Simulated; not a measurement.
# NbGeSb: energies, forces and stress near the listed structure

How do energy, forces, pressure and gap of NbGeSb change under distortions that keep the symmetry, other functionals? Each case is one self-consistent run.

Program: an electronic-structure code. Level of theory: DFT PBE, scalar-relativistic, plane waves, PAW. These are calculated values, not measurements.

## Step 1: The system as given

It takes space group P4/nmm (No. 129, tetragonal). Conventional cell: a = 3.735 Å, b = 3.735 Å, c = 8.258 Å, α = 90.00°, β = 90.00°, γ = 90.00°. Nb (site symmetry 4mm) is surrounded by 4 Ge at 2.75 Å and 5 Sb at 2.89 to 3.04 Å. Ge (site symmetry -4m2) is surrounded by 4 Ge at 2.64 Å and 4 Nb at 2.75 Å. Around Sb (site symmetry 4mm) lie 5 Nb at 2.89 to 3.04 Å and 4 Sb at 3.24 Å.

As a file:

```
Nb Ge Sb
1.0
     3.73531    0.00000    0.00000
     0.00000    3.73531    0.00000
     0.00000    0.00000    8.25800
Nb Ge Sb
2 2 2
Direct
  0.00000 0.50000 0.75486
  0.50000 0.00000 0.24514
  0.00000 0.00000 0.00000
  0.50000 0.50000 0.00000
  0.00000 0.50000 0.38642
  0.50000 0.00000 0.61358
```

The structure comes from the Materials Project (structure only).

## Step 2: A change within the space group

Against the listed cell: strain xx, yy, zz, yz, xz, xy = -1.9, -1.9, -0.4, +0.0, +0.0, +0.0 %; atoms moved by 0.03 Å root mean square, at most 0.05 Å.

The input, input.yaml:

```yaml
crystal:
  lattice:
    - [3.6631450955, 0.0, 0.0]
    - [0.0, 3.6631450955, 0.0]
    - [0.0, 0.0, 8.2223301197]
  atoms:
    - { symbol: Nb, position: [0.0, 0.5, 0.7611240649] }
    - { symbol: Nb, position: [0.5, 0.0, 0.2388759351] }
    - { symbol: Ge, position: [0.0, 0.0, 0.0] }
    - { symbol: Ge, position: [0.5, 0.5, 0.0] }
    - { symbol: Sb, position: [0.0, 0.5, 0.3857796233] }
    - { symbol: Sb, position: [0.5, 0.0, 0.6142203767] }
basis:
  ecutwfc: 420
kpoints:
  mp_grid: { grid: [10, 10, 6] }
hamiltonian:
  xc: pbe
scf:
  occupations: { method: gaussian, width: 0.1 }
output:
  forces: true
  stress: true
  eigenvalues: true
  write_density: true
  write_potential: true
  elf: true
  volumetric_format: npy
```

Launch:

```
> dft run input.yaml --threads 1 --pin off --max-ram 1331MiB --backend cpu --events-out ev --progress --plain --runs-dir out
```

## Step 3: Another functional, on a distorted cell: LDA

The input, input.yaml:

```yaml
crystal:
  lattice:
    - [3.7367680814, 0.0, 0.0]
    - [0.0, 3.7367680814, 0.0]
    - [0.0, 0.0, 8.7567056038]
  atoms:
    - { symbol: Nb, position: [0.0, 0.5, 0.7584719026] }
    - { symbol: Nb, position: [0.5, 0.0, 0.2415280974] }
    - { symbol: Ge, position: [0.0, 0.0, 0.0] }
    - { symbol: Ge, position: [0.5, 0.5, 0.0] }
    - { symbol: Sb, position: [0.0, 0.5, 0.3341105236] }
    - { symbol: Sb, position: [0.5, 0.0, 0.6658894764] }
basis:
  ecutwfc: 420
kpoints:
  mp_grid: { grid: [10, 10, 6] }
hamiltonian:
  xc: lda
scf:
  occupations: { method: gaussian, width: 0.1 }
output:
  forces: true
  stress: true
  eigenvalues: true
```

## Step 4: A change within the space group

The input, input.yaml:

```yaml
crystal:
  lattice:
    - [3.6892922747, 0.0, 0.0]
    - [0.0, 3.6892922747, 0.0]
    - [0.0, 0.0, 7.9085259411]
  atoms:
    - { symbol: Nb, position: [0.0, 0.5, 0.7734863463] }
    - { symbol: Nb, position: [0.5, 0.0, 0.2265136537] }
    - { symbol: Ge, position: [0.0, 0.0, 0.0] }
    - { symbol: Ge, position: [0.5, 0.5, 0.0] }
    - { symbol: Sb, position: [0.0, 0.5, 0.3374043061] }
    - { symbol: Sb, position: [0.5, 0.0, 0.6625956939] }
basis:
  ecutwfc: 420
kpoints:
  mp_grid: { grid: [10, 10, 6] }
hamiltonian:
  xc: pbe
scf:
  occupations: { method: gaussian, width: 0.1 }
output:
  forces: true
  stress: true
  eigenvalues: true
```

Before running it: what results should come out? Wanted: for each run, case; energy; pressure; largest force.

The runs gave:

```
step                                          case  energy (meV/atom)  pressure (GPa)  largest force (eV/Å)  gap on the mesh (eV)
                          listed cell, run earlier                  0             1.2                  0.06                  0.00
   2               a change within the space group              +31.9             7.8                  1.10                  0.00
   3  another functional, on a distorted cell: LDA                n/a            -4.1                  2.19                  0.00
   4               a change within the space group             +370.2            22.1                  3.20                  0.00
```

Energies are counted from the listed cell, with the smearing taken to zero. Other atoms or functionals have another zero of energy (n/a). A gap of 0.00 means none on the mesh at this level.

What this shows: At the listed geometry the pressure is 1.2 GPa and the largest force 0.06 eV/Å: not this functional's equilibrium. The comparable points lie above the listed cell. The costliest is step 4, at 370 meV/atom. Among the distorted cells of the listed formula and level the largest force, 3.20 eV/Å, comes in step 4, shared by 2 atoms. The distorted cells of the listed formula and level show no gap on the mesh. Spin-orbit coupling is left out for Sb.

Wall times with 6 atoms in the input: LDA single point, 38 s; PBE single point (3 runs), 35 to 49 s each. They ran on one thread (processor not recorded). Each time covers all that its run computed. The program was a development build.
